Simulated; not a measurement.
# GaAs: moving Ga off its site

GaAs, F-43m, a = 5.666 Å. The program: r2SCAN, PAW, 500 eV, Γ-centred 8×8×8 mesh on 2 atoms, Gaussian smearing 0.05 eV; no spin polarisation.

```
CELL_PARAMETERS angstrom
0.00000 2.83320 2.83320
2.83320 0.00000 2.83320
2.83320 2.83320 0.00000
ATOMIC_POSITIONS crystal
Ga 0.00000 0.00000 0.00000
As 0.75000 0.75000 0.75000
```

Atom 1 (Ga) moves by x along the unit vector (0.000, 0.000, 1.000), with its periodic images; all else is held. y is the free energy of the cell over the start, F the force along the path summed over the moved atoms. Symmetry makes y even in x.

| x (Å) | y (meV) | F (eV/Å) |
| --- | --- | --- |
| -0.5000 | 1053.3 | 3.76 |
| -0.2500 | 284.8 | 2.22 |
| 0.0000 | 0.0 | 0.00 |
| 0.0625 | 18.2 | -0.58 |
| 0.1250 | ? | ? |
| 0.1875 | 162.0 | -1.70 |
| 0.3125 | 438.6 | -2.69 |
| 0.3750 | 620.5 | -3.12 |
| 0.4375 | 826.8 | -3.47 |

Fit y = c2 x² + c4 x⁴ to the energies of the other rows, give the force constant, and predict energy and force of the missing row.

Least squares on the rows shown. y = 4669.7 x² − 1826.7 x⁴. The force constant is 2 c2 = 9.34 eV/Å² (for all images moving together, not for a lone atom). With two atoms in a cubic cell this is the optical mode at Γ without the LO field: ω = 521.5 √(2 c2/μ) = 265 cm⁻¹ for μ = 36.11 u. The force −dy/dx at the missing row is -1.15 eV/Å (computed -1.15). At x = 0.1250 the fit asked for gives 72.5 meV. The run gave 72.6 meV, so the fit is 0.1 meV too low, within twice the rms miss on the fitted rows (0.06 meV).

The restoring force grows more slowly than the displacement, so the well is nearly harmonic near the lattice site and softens further out, as the negative quartic coefficient shows. The stiffness at the centre comes from the directed, partly polar sp³ bonds, which resist both stretching and bending. The resulting 265 cm⁻¹ lies close to the known transverse optical frequency of GaAs, which supports the calculated curvature.

Along a cube axis, Ga approaches two of its As neighbours and recedes from the other two, so the odd anharmonic terms of the individual bonds cancel in the total. The softening that remains probably reflects the weakening of the stretched pair, together with some loss of sp³ overlap as the bond angles distort; the total energy alone doesn't separate the two.

The even curve doesn't mean that cubic anharmonicity is absent from the crystal: the tetrahedral site allows a third-order term that vanishes along this axis but makes displacements towards and away from a single As neighbour inequivalent.

Timing: 9 of the runs behind this (r2SCAN single point; inputs of 2 atoms) needed 5.6 to 23 s of wall time each (median 16 s), on one thread of Arm Neoverse V1. Launch command: `dft run input.yaml --threads 1 --pin off --max-ram 2560MiB --backend cpu --events-out ev --progress --plain --runs-dir out`. The hosts were shared, so the times are rough. The program was a development build.
